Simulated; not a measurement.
# Zn2SeS: a stacking-fault curve

The task, for Zn2SeS: slide the crystal rigidly across a (0 1 -1) plane.

Program: an electronic-structure code. Level of theory: DFT PBEsol, scalar-relativistic, plane waves, PAW. These are calculated values, not measurements.

2 further runs of the same task are left out: 2 set aside as unsound or not needed. Runs told in other sessions of the task aren't counted.

## (1) The starting structure

Symmetry: R3m, No. 160, trigonal system. Conventional cell: a = 3.884 Å, b = 3.884 Å, c = 19.052 Å, α = 90.00°, β = 90.00°, γ = 120.00°. Zn (site symmetry 3m) has 1 S at 2.32 Å and 3 Se at 2.41 Å in its first shell of neighbours. Around Zn (site symmetry 3m) lie 3 S at 2.35 Å and 1 Se at 2.44 Å. Se (site symmetry 3m) is surrounded by 4 Zn at 2.41 to 2.44 Å. Around S (site symmetry 3m) lie 4 Zn at 2.32 to 2.35 Å.

Structure file:

```
CELL_PARAMETERS angstrom
1.94200 -3.36364 0.00000
1.94200 -1.12121 -6.35060
9.71000 3.36364 0.00000
ATOMIC_POSITIONS crystal
Zn 0.00522 0.98826 0.00130
Zn 0.33855 0.98826 0.33464
Zn 0.67188 0.98826 0.66797
Zn 0.66170 0.51118 0.16542
Zn 0.99503 0.51118 0.49876
Zn 0.32836 0.51118 0.83209
Se 0.83247 0.12695 0.20812
Se 0.16580 0.12695 0.54145
Se 0.49913 0.12695 0.87478
S 0.16728 0.62361 0.04182
S 0.50062 0.62361 0.37515
S 0.83395 0.62361 0.70849
```

It goes back to an entry of the Materials Project, which need not be the stable form.

It is built from the cell relaxed beforehand with the same method (20.74 Å³/atom).

## (2) Zero of energy

The cell is repeated 3 times, 12 atoms in all. The reference gives a free energy of -38621.5358 eV, pressure 0.01 GPa, largest force 0.003 eV/Å and gap on the mesh 1.43 eV. It was computed beforehand with the settings of the runs below.

## (3) The scan: a stacking-fault curve

The cut lies on the cell's a–b face, a (0 1 -1) plane of area 25.05 Å², between layers 1.26 Å apart (Se below, Zn above); the cell is 9.9 Å thick. The cut runs through bonds; the cell's widest gap between layers lies elsewhere, and sliding there would cost far less. Vector c is tilted by f times 1·a + 1·b (length 8.691 Å) with the atoms' Cartesian places fixed: one unrelaxed fault per cell.

## (4) At f = 0.167

input.yaml reads:

```yaml
crystal:
  lattice:
    - [1.9419996877, -3.3636421273, 0.0]
    - [1.9419996877, -1.1212140424, -6.3505966865]
    - [10.3574611341, 2.6160166038, -1.0586444676]
  atoms:
    - { symbol: Zn, position: [-0.1164670647, 0.8665800294, 0.7299540697] }
    - { symbol: Zn, position: [0.327999602, 0.9777133627, 0.063287403] }
    - { symbol: Zn, position: [0.6057662687, 0.922146696, 0.3966207364] }
    - { symbol: Zn, position: [0.5126560959, 0.3621365274, 0.8940745822] }
    - { symbol: Zn, position: [0.9571227626, 0.4732698608, 0.2274079155] }
    - { symbol: Zn, position: [0.2348894292, 0.4177031941, 0.5607412489] }
    - { symbol: Se, position: [0.6763084795, -0.029210955, 0.9367668796] }
    - { symbol: Se, position: [0.1207751462, 0.0819223783, 0.2701002129] }
    - { symbol: Se, position: [0.3985418128, 0.0263557116, 0.6034335462] }
    - { symbol: S, position: [0.0388457248, 0.4951753004, 0.7704708019] }
    - { symbol: S, position: [0.4833123915, 0.6063086338, 0.1038041352] }
    - { symbol: S, position: [0.7610790582, 0.5507419671, 0.4371374685] }
basis:
  ecutwfc: 420
kpoints:
  mp_grid: { grid: [7, 4, 3] }
hamiltonian:
  xc: pbesol
scf:
  occupations: { method: gaussian, width: 0.05 }
output:
  forces: true
  stress: true
  eigenvalues: true
```

On the command line:

```bash
dft run input.yaml --threads 2 --pin off --max-ram 5120MiB --backend cpu --events-out ev --progress --plain --runs-dir out
```

The log of the run, shortened:

```text
Warning: RAYON_NUM_THREADS=2 ignored (pool sized by the plan → 2); use --threads N
[...]
Pseudopotentials: kind: paw
Pseudopotential: Zn, paw, valence charge 12, recommended cutoff 420 eV (normal), Zn.paw
Pseudopotential: Se, paw, valence charge 16, recommended cutoff 420 eV (normal), Se.paw
Pseudopotential: S, paw, valence charge 6, recommended cutoff 420 eV (normal), S.paw
Functional definition: PBEsol
[...]
Crystal: 12 atoms, lattice volume = 248.900 Å³
Basis set: ecut = 420 eV, 4891 PW (Γ), exchange–correlation on 54×96×144 points (8 copies of the dense FFT grid, shifted against one another)
Bands: 83, of which v1, the nominal top of the filled ones, is band 69 counted from 1 (68 counted from 0)
Symmetry: 1 space group operations
Space group: P1 (ITA 1), of the structure as read, at distance tolerance 6.3e-5 Å
k-points: 43 of 84 (time reversal used)
[...]
SCF iter   1: F=—  HF=-38612.528943 eV  |F-HF|=—  |Δ(HF+E_count)|=         —  Δρ=5.22e-3  dr2=8.65e-2  ethr=1.77e-3  ⟨swp⟩=6.2  Hψ=14800  notcnv=0  defer=67
[...]
SCF iter   9: F=-38612.505191 eV  HF=-38612.505191 eV  |F-HF|=4.22e-8  |Δ(HF+E_count)|=   2.76e-7  Δρ=4.19e-6  dr2=5.33e-8  ethr=7.25e-11  ⟨swp⟩=10.2  Hψ=15188  notcnv=0
[...]
SCF converged after 9 iterations
Free energy (F): -38612.505191 eV
[...]
E sigma→0 (E₀):  -38612.505191 eV
Fermi energy:    7.662793 eV
[...]
--- Forces (eV/Å), atoms counted from 1 ---
  atom   1  Zn    -0.24293515    -0.11675463     0.07698993
  atom   2  Zn    12.36349715    27.96689302    -3.03822601
  atom   3  Zn    -0.01318953    -0.07778545     0.22655586
  atom   4  Zn    -0.35483819    -0.68732244    -0.31585532
  atom   5  Zn    -0.18229011    -0.21545372    -0.25532110
  atom   6  Zn    -0.13152298    -0.10759857    -0.08586974
  atom   7  Se   -11.86561134   -28.90988202     0.76277489
  atom   8  Se    -0.44033616     0.15318086     0.14855082
[...]
--- Stress (GPa, compression-positive) ---
        3.180585      12.840704       0.874287
       12.840706      28.371776      -0.066275
        0.874288      -0.066274       4.548980
  P = ⅓ Tr σ = 12.0338 GPa (120.338 kbar)
--- Band table (eV; the first three rows and the last of 43) ---
[...]
```

Run time: 36 s. Hardware: 2 threads of AMD EPYC 7B13 (Zen 3), shared host; peak memory 1 GiB.

## (5) f = 0.333

input.yaml reads:

```yaml
crystal:
  lattice:
    - [1.9419996877, -3.3636421273, 0.0]
    - [1.9419996877, -1.1212140424, -6.3505966865]
    - [11.0045354301, 1.868839566, -2.1166538756]
  atoms:
    - { symbol: Zn, position: [-0.2380774127, 0.7449696814, 0.7299540697] }
    - { symbol: Zn, position: [0.3174559207, 0.9671696814, 0.063287403] }
    - { symbol: Zn, position: [0.539689254, 0.8560696814, 0.3966207364] }
    - { symbol: Zn, position: [0.3637032705, 0.2131837021, 0.8940745822] }
    - { symbol: Zn, position: [0.9192366038, 0.4353837021, 0.2274079155] }
    - { symbol: Zn, position: [0.1414699372, 0.3242837021, 0.5607412489] }
    - { symbol: Se, position: [0.5202431174, -0.1852763172, 0.9367668796] }
    - { symbol: Se, position: [0.0757764507, 0.0369236828, 0.2701002129] }
    - { symbol: Se, position: [0.298009784, -0.0741763172, 0.6034335462] }
    - { symbol: S, position: [-0.0895147107, 0.3668148648, 0.7704708019] }
    - { symbol: S, position: [0.4660186226, 0.5890148648, 0.1038041352] }
    - { symbol: S, position: [0.6882519559, 0.4779148648, 0.4371374685] }
basis:
  ecutwfc: 420
kpoints:
  mp_grid: { grid: [7, 4, 3] }
hamiltonian:
  xc: pbesol
scf:
  occupations: { method: gaussian, width: 0.05 }
output:
  forces: true
  stress: true
  eigenvalues: true
```

On the command line:

```bash
dft run input.yaml --threads 2 --pin off --max-ram 5120MiB --backend cpu --events-out ev --progress --plain --runs-dir out
```

The log of the run, shortened:

```text
Warning: RAYON_NUM_THREADS=2 ignored (pool sized by the plan → 2); use --threads N
[...]
[... 5 set-up lines as earlier in the session ...]
[...]
Crystal: 12 atoms, lattice volume = 248.900 Å³
Basis set: ecut = 420 eV, 4905 PW (Γ), exchange–correlation on 54×96×160 points (8 copies of the dense FFT grid, shifted against one another)
Bands: 83, of which v1, the nominal top of the filled ones, is band 69 counted from 1 (68 counted from 0)
[... 2 set-up lines as earlier in the session ...]
k-points: 43 of 84 (time reversal used)
[...]
SCF converged after 10 iterations
Free energy (F): -38611.451000 eV
[...]
E sigma→0 (E₀):  -38611.450806 eV
Entropy (-TS):   -0.000386 eV (-0.032 meV/atom)
Fermi energy:    8.461887 eV
[...]
--- Forces (eV/Å), atoms counted from 1 ---
  atom   1  Zn    -0.36013973    -0.20797762     0.49937149
  atom   2  Zn    10.29310150     5.94619326    -2.96853944
  atom   3  Zn     0.09792016     0.05671180     0.05241536
  atom   4  Zn    -4.29304074    -2.47853553    -6.11974956
  atom   5  Zn     0.25525212     0.14806319     0.18099303
  atom   6  Zn     0.12905154     0.07506165    -0.12532703
  atom   7  Se   -14.76909813    -8.52976798     0.45408885
  atom   8  Se     0.67763116     0.39139320     0.00191526
[...]
--- Stress (GPa, compression-positive) ---
       18.838617      10.537865       3.998239
       10.537865       6.672934       2.308356
        3.998239       2.308356      17.218912
  P = ⅓ Tr σ = 14.2435 GPa (142.435 kbar)
--- Band table (eV; the first three rows and the last of 43) ---
[...]
```

It took 39 s on 2 threads of AMD EPYC 7B13 (Zen 3), shared host; peak memory 1 GiB.

## (6) Point f = 0.500

input.yaml reads:

```yaml
crystal:
  lattice:
    - [1.9419996877, -3.3636421273, 0.0]
    - [1.9419996877, -1.1212140424, -6.3505966865]
    - [11.651998126, 1.1212140425, -3.1752983433]
  atoms:
    - { symbol: Zn, position: [-0.3597607561, 0.623286338, 0.7299540697] }
    - { symbol: Zn, position: [0.3069059106, 0.9566196713, 0.063287403] }
    - { symbol: Zn, position: [0.4735725772, 0.7899530046, 0.3966207364] }
    - { symbol: Zn, position: [0.2146610376, 0.0641414692, 0.8940745822] }
    - { symbol: Zn, position: [0.8813277043, 0.3974748025, 0.2274079155] }
    - { symbol: Zn, position: [0.047994371, 0.2308081359, 0.5607412489] }
    - { symbol: Se, position: [0.3640840785, -0.341435356, 0.9367668796] }
    - { symbol: Se, position: [0.0307507452, -0.0081020227, 0.2701002129] }
    - { symbol: Se, position: [0.1974174119, -0.1747686893, 0.6034335462] }
    - { symbol: S, position: [-0.2179521934, 0.2383773822, 0.7704708019] }
    - { symbol: S, position: [0.4487144732, 0.5717107155, 0.1038041352] }
    - { symbol: S, position: [0.6153811399, 0.4050440488, 0.4371374685] }
basis:
  ecutwfc: 420
kpoints:
  mp_grid: { grid: [7, 4, 3] }
hamiltonian:
  xc: pbesol
scf:
  occupations: { method: gaussian, width: 0.05 }
output:
  forces: true
  stress: true
  eigenvalues: true
```

On the command line:

```bash
dft run input.yaml --threads 2 --pin off --max-ram 5120MiB --backend cpu --events-out ev --progress --plain --runs-dir out
```

The log of the run, shortened:

```text
Warning: RAYON_NUM_THREADS=2 ignored (pool sized by the plan → 2); use --threads N
[...]
[... 5 set-up lines as earlier in the session ...]
[...]
Crystal: 12 atoms, lattice volume = 248.900 Å³
Basis set: ecut = 420 eV, 4905 PW (Γ), exchange–correlation on 54×96×180 points (8 copies of the dense FFT grid, shifted against one another)
Bands: 83, of which v1, the nominal top of the filled ones, is band 69 counted from 1 (68 counted from 0)
[... 2 set-up lines as earlier in the session ...]
k-points: 43 of 84 (time reversal used)
[...]
SCF iter  10: F=-38615.511697 eV  HF=-38615.511697 eV  |F-HF|=6.06e-9  |Δ(HF+E_count)|=   1.65e-7  Δρ=2.74e-6  dr2=2.18e-8  ethr=7.25e-11  ⟨swp⟩=9.3  Hψ=14325  notcnv=0
[...]
SCF converged after 10 iterations
Free energy (F): -38615.511697 eV
[...]
E sigma→0 (E₀):  -38615.511697 eV
Fermi energy:    7.958986 eV
[...]
--- Forces (eV/Å), atoms counted from 1 ---
  atom   1  Zn    -0.13988883    -0.42994627     0.57606355
  atom   2  Zn     6.19013126     0.56892573    -0.61905308
  atom   3  Zn    -0.01853190     0.02419237     0.03557105
  atom   4  Zn    -6.30051856     0.38011716    -1.27943168
  atom   5  Zn     0.57408397    -0.06920052     0.40873298
  atom   6  Zn     0.23902045     0.07155314    -0.15684875
  atom   7  Se    -7.17532164     0.15560029     0.49246640
  atom   8  Se     0.40476487    -0.16193616    -0.13868755
[...]
--- Stress (GPa, compression-positive) ---
       17.362819       1.854428       0.417395
        1.854428       2.095937      -0.213985
        0.417395      -0.213985       3.559905
  P = ⅓ Tr σ = 7.6729 GPa (76.729 kbar)
--- Band table (eV; the first three rows and the last of 43) ---
[...]
```

Run time: 39 s. Hardware: 2 threads of AMD EPYC 7B13 (Zen 3), shared host; peak memory 1 GiB.

## (7) f = 0.667

input.yaml reads:

```yaml
crystal:
  lattice:
    - [1.9419996877, -3.3636421273, 0.0]
    - [1.9419996877, -1.1212140424, -6.3505966865]
    - [12.2994608218, 0.373588519, -4.2339428109]
  atoms:
    - { symbol: Zn, position: [-0.4814440995, 0.5016029945, 0.7299540697] }
    - { symbol: Zn, position: [0.2963559005, 0.9460696612, 0.063287403] }
    - { symbol: Zn, position: [0.4074559005, 0.7238363279, 0.3966207364] }
    - { symbol: Zn, position: [0.0656188048, -0.0849007637, 0.8940745822] }
    - { symbol: Zn, position: [0.8434188048, 0.359565903, 0.2274079155] }
    - { symbol: Zn, position: [-0.0454811952, 0.1373325697, 0.5607412489] }
    - { symbol: Se, position: [0.2079250397, -0.4975943948, 0.9367668796] }
    - { symbol: Se, position: [-0.0142749603, -0.0531277281, 0.2701002129] }
    - { symbol: Se, position: [0.0968250397, -0.2753610615, 0.6034335462] }
    - { symbol: S, position: [-0.3463896761, 0.1099398995, 0.7704708019] }
    - { symbol: S, position: [0.4314103239, 0.5544065662, 0.1038041352] }
    - { symbol: S, position: [0.5425103239, 0.3321732328, 0.4371374685] }
basis:
  ecutwfc: 420
kpoints:
  mp_grid: { grid: [7, 4, 3] }
hamiltonian:
  xc: pbesol
scf:
  occupations: { method: gaussian, width: 0.05 }
output:
  forces: true
  stress: true
  eigenvalues: true
```

On the command line:

```bash
dft run input.yaml --threads 2 --pin off --max-ram 5120MiB --backend cpu --events-out ev --progress --plain --runs-dir out
```

The log of the run, shortened:

```text
Warning: RAYON_NUM_THREADS=2 ignored (pool sized by the plan → 2); use --threads N
[...]
[... 5 set-up lines as earlier in the session ...]
[...]
Crystal: 12 atoms, lattice volume = 248.900 Å³
Basis set: ecut = 420 eV, 4913 PW (Γ), exchange–correlation on 54×96×180 points (8 copies of the dense FFT grid, shifted against one another)
Bands: 83, of which v1, the nominal top of the filled ones, is band 69 counted from 1 (68 counted from 0)
[... 2 set-up lines as earlier in the session ...]
k-points: 43 of 84 (time reversal used)
[...]
SCF converged after 11 iterations
Free energy (F): -38617.609500 eV
[...]
E sigma→0 (E₀):  -38617.606781 eV
Entropy (-TS):   -0.005438 eV (-0.453 meV/atom)
Fermi energy:    7.310644 eV
[...]
--- Forces (eV/Å), atoms counted from 1 ---
  atom   1  Zn     0.20359170     0.11809055    -0.30356307
  atom   2  Zn     0.18280156     0.11045360    -0.14422935
  atom   3  Zn     0.05438769     0.03182728     0.12696272
  atom   4  Zn    -0.24836878    -0.14653751     0.20889270
  atom   5  Zn     0.12685661     0.07416395    -0.27817535
  atom   6  Zn    -0.22018097    -0.12771252     0.05544230
  atom   7  Se    -0.76867153    -0.44029119     1.12230085
  atom   8  Se    -0.14144935    -0.08454433    -0.03958038
[...]
--- Stress (GPa, compression-positive) ---
        1.583917       0.724061      -0.280117
        0.724061       0.757300      -0.165147
       -0.280117      -0.165147      -1.101201
  P = ⅓ Tr σ = 0.4133 GPa (4.133 kbar)
--- Band table (eV; the first three rows and the last of 43) ---
[...]
```

Run time: 42 s. Hardware: 2 threads of AMD EPYC 7B13 (Zen 3), shared host; peak memory 1 GiB.

## (8) A further run, with the input changed

input.yaml: that of step 7 with these lines changed.

```diff
@@ -24,7 +24,9 @@
   xc: pbesol
+  hubbard: { sites: [{ species: Se, l: p, u_eff: 40.0 }] }
 scf:
   occupations: { method: gaussian, width: 0.05 }
+  max_iter: 75
 output:
   forces: true
+  eigenvalues: true
   stress: true
-  eigenvalues: true
```

On the command line:

```bash
dft run input.yaml --threads 2 --pin off --max-ram 5120MiB --backend cpu --events-out ev --progress --plain --runs-dir out
```

The log of the run, shortened:

```text
Warning: RAYON_NUM_THREADS=2 ignored (pool sized by the plan → 2); use --threads N
Zn: projections on atomic orbitals take those of the free atom [Ar] 3d10 4s2, of charge +0.00 (hamiltonian.pseudopotentials.projection_atoms); the dataset's partial waves leave at most 6.8e-7 of an orbital's norm unspanned inside its sphere
Se: projections on atomic orbitals take those of the free atom [Ar] 3d10 4s2 4p4, of charge +0.00 (hamiltonian.pseudopotentials.projection_atoms); the dataset's partial waves leave at most 2.3e-6 of an orbital's norm unspanned inside its sphere
S: projections on atomic orbitals take those of the free atom [Ne] 3s2 3p4, of charge +0.00 (hamiltonian.pseudopotentials.projection_atoms); the dataset's partial waves leave at most 1.6e-7 of an orbital's norm unspanned inside its sphere
[...]
[... 2 set-up lines as earlier in the session ...]
[...]
SCF converged after 13 iterations
Free energy (F): -38595.570960 eV
[...]
E sigma→0 (E₀):  -38595.570960 eV
Fermi energy:    5.418111 eV
[...]
--- Forces (eV/Å), atoms counted from 1 ---
  atom   1  Zn     0.87406574     0.50464396    -0.56259432
  atom   2  Zn     0.92729047     0.53559659    -0.42867553
  atom   3  Zn     0.07551088     0.04358408     0.22159695
  atom   4  Zn    -0.56288376    -0.32500394     1.68378030
  atom   5  Zn    -0.28876705    -0.16662059    -0.33308469
  atom   6  Zn    -0.40371946    -0.23306992     0.04551028
  atom   7  Se    -2.84912575    -1.64593574     1.43934199
  atom   8  Se     0.08609985     0.04965065     0.21195806
[...]
--- Stress (GPa, compression-positive) ---
        3.300108      -0.468332      -1.578178
       -0.468332       3.842700      -0.912188
       -1.578178      -0.912188      -6.985102
  P = ⅓ Tr σ = 0.0526 GPa (0.526 kbar)
--- Band table (eV; the first three rows and the last of 43) ---
[...]
Occupation matrices written to <dir>
```

Run time: 55 s. Hardware: 2 threads of AMD EPYC 7B13 (Zen 3), shared host; peak memory 1.3 GiB.

## (9) A look at that input

The program finished normally. It gives a largest force of 3.6 eV/Å, far from the sound run.

The suspect setting: hamiltonian.hubbard.sites is [{species: Se, l: p, u_eff: 40.0}]. A U of this value distorts the shell's occupations and the levels near the Fermi energy.

The way back: delete hamiltonian.hubbard.sites.

```tsv
run	ending	energy change	pressure (GPa)	gap (eV)	force (eV/Å)	cycles	time
step 7	converged	0	0.4	0.00	1.43	11	42 s
altered	converged	+1.84 eV/atom (Hubbard term changed: no physical gain or loss)	0.1	0.41	3.59	13	55 s
```

Changing the Hubbard U moves the energy by +1.84 eV/atom, and the pressure goes from 0.4 to 0.1 GPa, a gap of 0.41 eV opens on the mesh and the largest force goes from 1.43 to 3.59 eV/Å. The U term adds an energy of its own, so the shift says nothing about which run is better. U shifts the shell's levels, filled ones down and empty ones up, which widens the gap here. Cost: 13 SCF cycles against 11.

## (10) Results of the scan

The scan, with free energies counted from the undisturbed cell:

```tsv
f	γ (mJ/m²)	shear traction (GPa)	gap on the mesh (eV)
0.000	0	0.0	1.43
0.167	5777	63.3	0.38
0.333	6451	4.7	0.09
0.500	3853	-34.8	1.12
0.667	2512	-5.0	0.00
```

Where the gap reads zero, the mesh chosen for the insulator is on the coarse side.

## (11) Outcome

```
                                                                          quantity                                         value
                                                      highest fault energy sampled                       6451 mJ/m² at f = 0.333
                                                    largest shear traction sampled                                      63.3 GPa
step 8, run with hubbard.sites [{species: Se, l: p, u_eff: 40.0}] (against step 7)  converged, 13 SCF cycles; not a sound result
```

What this shows: The highest point computed is 6451 mJ/m², at f = 0.333; the true top can lie between points. Nothing is relaxed, so these energies are upper bounds; letting the layers move apart would lower them. The gap on the mesh, 1.43 eV at the start, reads zero at f = 0.667. The final runs have no spin polarisation, so a magnetic state may lie lower. Where forces pass 15 eV/Å atoms stand far too close, the PAW spheres overlap strongly and those numbers are rough.
